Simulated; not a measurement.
RbAlH₄ — quadrupolar parameters

The cell is a computed structure from the Materials Project (it need not be an observed phase).

Space group Pnma (No. 62); a = 9.3424, b = 5.8107, c = 7.5619 Å.

```
site  Wyckoff  site symmetry       x       y       z
  Rb       4c            .m.  0.1813  0.2500  0.6597
  Al       4c            .m.  0.0618  0.2500  0.1864
  H9       8d              1  0.0801  0.0240  0.3117
 H17       4c            .m.  0.1888  0.2500  0.0400
 H21       4c            .m.  0.4026  0.2500  0.3993
```

One atom of each set is listed.

Level of theory: DFT, PBE, plane waves and PAW, scalar-relativistic, 420 eV cutoff, Γ-centred 3×5×4 k-points, Fermi–Dirac smearing 0.02 eV.

Conventions: |V_zz| ≥ |V_yy| ≥ |V_xx|, η = (V_xx − V_yy)/V_zz, C_Q = eQV_zz/h. ν_Q = 3|C_Q|/[2I(2I − 1)].

Rb-87: I = 3/2, Q = 133.5 mb; Al-27: I = 5/2, Q = 146.6 mb; ²H: I = 1, Q = 2.858 mb. Nuclear quadrupole moments: year-2017 set (Pyykkö).

Task: Give the quadrupolar parameters of the distinct sites.

Result: 

```tsv
site	atoms	first shell	C_Q (MHz)	η	ν_Q (MHz)
Rb	4	12 H at 2.86–3.51 Å	3.90	0.61	1.95
Al	4	4 H at 1.62–1.63 Å	-1.95	0.19	0.293
H9	8	1 Al at 1.63 Å; also 3 Rb at 2.92–3.09 Å	0.060	0.02	0.091
H17	4	1 Al at 1.62 Å; also 3 Rb at 2.88–3.28 Å	0.064	0.02	0.096
H21	4	1 Al at 1.62 Å; also 1 Rb at 2.86 Å	0.068	0.01	0.101
```

At H9, H17 and H21 V_zz points along its bond to Al (within 2°) in each case.

Without spin–orbit coupling (the program notes it for Rb) the gradients can shift by some per cent, and by up to a factor of two, as the program warns.

Run time: the run behind this (24 atoms in its input) took 38 s on one thread of Arm Neoverse V1. Launch command: `dft run input.yaml --threads 1 --pin off --max-ram 2560MiB --backend cpu --events-out ev --progress --plain --runs-dir out`. The host was shared, and the program was a development build.
